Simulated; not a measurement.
# LaIrGe3 (I4mm): equation of state

The task here is to estimate one member of a computed series from the others.

Method: DFT PBE, scalar-relativistic, plane waves, PAW.

## The system as given

Symmetry: I4mm, No. 107, tetragonal system. Conventional cell: a = 4.473 Å, b = 4.473 Å, c = 10.177 Å, α = 90.00°, β = 90.00°, γ = 90.00°. La (site symmetry 4mm) is surrounded by 12 Ge at 3.26 to 3.50 Å and 5 Ir at 3.46 to 3.56 Å. Ge (site symmetry 2mm) has 2 Ir at 2.47 Å and 2 Ge at 2.75 Å as nearest neighbours. Around Ge (site symmetry 4mm) lie 1 Ir at 2.42 Å and 4 Ge at 2.75 Å. Ir (site symmetry 4mm) has 5 Ge at 2.42 to 2.47 Å as nearest neighbours.

Structure file:

```cif
data_structure
_symmetry_space_group_name_H-M 'P 1'
_symmetry_Int_Tables_number 1
_cell_length_a 5.9912
_cell_length_b 5.9912
_cell_length_c 5.9912
_cell_angle_alpha 136.163
_cell_angle_beta 136.163
_cell_angle_gamma 63.728
_cell_volume 101.80
loop_
_atom_site_label
_atom_site_type_symbol
_atom_site_fract_x
_atom_site_fract_y
_atom_site_fract_z
_atom_site_occupancy
La1 La 0.57860 0.57860 0.00000 1
Ge1 Ge 0.34264 0.84264 0.50000 1
Ge2 Ge 0.84264 0.34264 0.50000 1
Ge3 Ge 0.00066 0.00066 0.00000 1
Ir1 Ir 0.23850 0.23850 0.00000 1
```

This cell comes from an earlier session at PBE: 20.360 Å³/atom at 0.00 GPa, on a 12×12×12 mesh.

Volume factors to run: 0.980, 1.020, 0.960, 1.040.

Set-up of the first run:

Contents of input.yaml:

```yaml
crystal:
  lattice:
    - [-2.2214398547, 2.2214398547, 5.0542215474]
    - [2.2214398547, -2.2214398547, 5.0542215474]
    - [2.2214398547, 2.2214398547, -5.0542215474]
  atoms:
    - { symbol: La, position: [0.5786028084, 0.5786028084, 0.0] }
    - { symbol: Ge, position: [0.3426391439, 0.8426391439, 0.5] }
    - { symbol: Ge, position: [0.8426391439, 0.3426391439, 0.5] }
    - { symbol: Ge, position: [0.0006559796, 0.0006559796, 0.0] }
    - { symbol: Ir, position: [0.2385004144, 0.2385004144, 0.0] }
basis:
  ecutwfc: 420
  ecutrho_ratio: 4
kpoints:
  mp_grid: { grid: [12, 12, 12] }
hamiltonian:
  xc: pbe
scf:
  occupations: { method: gaussian, width: 0.05 }
output:
  forces: true
  stress: true
  eigenvalues: true
relax:
  f_tol: 0.01
  max_steps: 40
  cell: { stress_tol: 0.1, fix: [volume] }
```

Run with:

```console
dft run input.yaml --threads 2 --pin off --max-ram 5120MiB --backend cpu --events-out ev --progress --plain --runs-dir out
```

Among the steps run: Scaling the volume by 0.980; Volume × 1.020; At 0.960 of the relaxed volume; Scaling the volume by 1.040.

One table of the session follows, with a row left open; its other results are not shown here.

It belongs to the step «The fit». 

```
volume (Å³/atom)  energy (meV/atom)  pressure (GPa)
          19.546              11.24            4.61
          19.953                  ?               ?
          20.360               0.00            0.00
          20.768               2.52           -1.92
          21.175               9.62           -3.62
```

Q: Estimate the row for volume (Å³/atom) = 19.953 from the others.

Worked estimate for «energy (meV/atom)». A straight line through the neighbours (19.546, 11.24) and (20.360, 0.00) gives 11.24 + (0.00 − 11.24) × (19.953 − 19.546) / (20.360 − 19.546) = 5.62; a parabola fitted to 3 rows on both sides gives 2.91.

The run gave: energy (meV/atom): 2.69; pressure (GPa): 2.17. In «energy (meV/atom)» the line misses by +2.93 and the parabola by +0.22.

Wall time of the runs with 5 atoms in the input, where recorded: PBE fixed-volume relaxation (4 runs), 2.4 to 2.6 min each; PBE single point, 4.1 min. They ran on 2 threads of Arm Neoverse V1. Each time covers all that its run computed. The hosts were shared with other jobs. The program was a development build.
